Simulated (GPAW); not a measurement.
# EuSe: single point with PBE

EuSe:

```
CELL_PARAMETERS angstrom
3.77602 0.00000 0.00000
0.00000 3.77602 0.00000
0.00000 0.00000 3.77602
ATOMIC_POSITIONS crystal
Eu 0.00000 0.00000 0.00000
Se 0.50000 0.50000 0.50000
```

The cell comes from a database or a generator and needn't be the stable form of this composition.

```
Program             : GPAW 26.7.0
Task                : single point
Functional          : PBE
Potentials or basis : GPAW PAW data sets (gpaw-data 1.2.1)
Cutoff              : 800 eV
Basis               : pw
k mesh              : 7 × 7 × 7
Occupations         : gaussian, width 0.05 eV
Spin                : collinear spin, ferromagnetic start
Starting moments    : [7.0, 0.0] μB
```

```
Pressure               : -1.5 GPa
Band gap on the k mesh : none (metal or under the smearing width)
Net moment             : 7.00 μB per cell
Site moments           : Eu +6.67; Se -0.05 μB
```

Levels at points of the mesh, in eV from the Fermi level:
Spin up:
```
           k point  band 13  band 14  band 15  band 16  band 17  band 18
(0.00, 0.00, 0.00)    -0.28    -0.22     0.03     0.03     0.03     0.78
```
Spin down:
```tsv
k point	band 5	band 6	band 7	band 8	band 9	band 10	band 11	band 12
(0.00, 0.00, 0.00)	-13.42	-1.58	-1.58	-1.58	0.43	0.43	1.50	4.34
```

Run time: 63 s on 1 thread of Arm Neoverse V1 (shared host), peak memory 0.24 GiB.

Caveat: one-centre terms of the f shell are cut off; spin-orbit coupling is left out, which moves the levels of the heavy elements; a cell with one magnetic atom can't hold antiferromagnetic order, which such compounds often take; without U or exact exchange the f levels are misplaced, which can close gaps and shift moments and volumes. The state reached can hang on the start; a lower one may exist.
